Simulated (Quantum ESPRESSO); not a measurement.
LaAg:

```xyz
2
Lattice="3.7600 0.0000 0.0000 0.0000 3.7600 0.0000 0.0000 0.0000 3.7600" Properties=species:S:1:pos:R:3 pbc="T T T"
La    1.8800    1.8800    1.8800
Ag    0.0000    0.0000    0.0000
```

```yaml
Program: Quantum ESPRESSO 7.5
Task: single point
Functional: PBEsol
Potentials_or_basis: GBRV 1.5 PBEsol
Cutoff: 762 eV
Density_cutoff: 6095 eV
k_mesh: 7 × 7 × 7
Occupations: fermi-dirac, width 0.05 eV
Spin: no spin polarisation
```

On this cell: pressure -0.5 GPa; largest force zero by symmetry; band gap on the k mesh none (metal or under the smearing width).

The same run follows on a disturbed copy (atoms moved at random, drawn with an rms of 0.05 Å):

```
La Ag
1.0
     3.76000    0.00000    0.00000
     0.00000    3.76000    0.00000
     0.00000    0.00000    3.76000
La Ag
1 1
Direct
  0.49446 0.48758 0.49158
  0.00205 0.00561 0.00490
```

Q: What changes?

A: The energy (extrapolated to zero smearing) moves by +4.4 meV/atom; pressure -0.4 GPa; largest force 0.201 eV/Å; band gap on the k mesh none (metal or under the smearing width).

Forces in eV/Å, atoms in the order of the input:
```
La   0.065  0.152  0.113
Ag  -0.065 -0.152 -0.113
```

Stress tensor (GPa, compression positive):
```
-0.35  0.05  0.04
 0.05 -0.38  0.08
 0.04  0.08 -0.37
```

Of two timed runs behind this (PBEsol single point; inputs of 2 atoms), the shorter took 37 s of wall time and the longer 2.1 min, on 2 MPI ranks of Arm Neoverse V2. Launch command of the longer: `OMP_NUM_THREADS=1 mpirun -n 2 pw.x -nk 2 -in pw.in > pw.out`. The hosts were shared with other jobs.
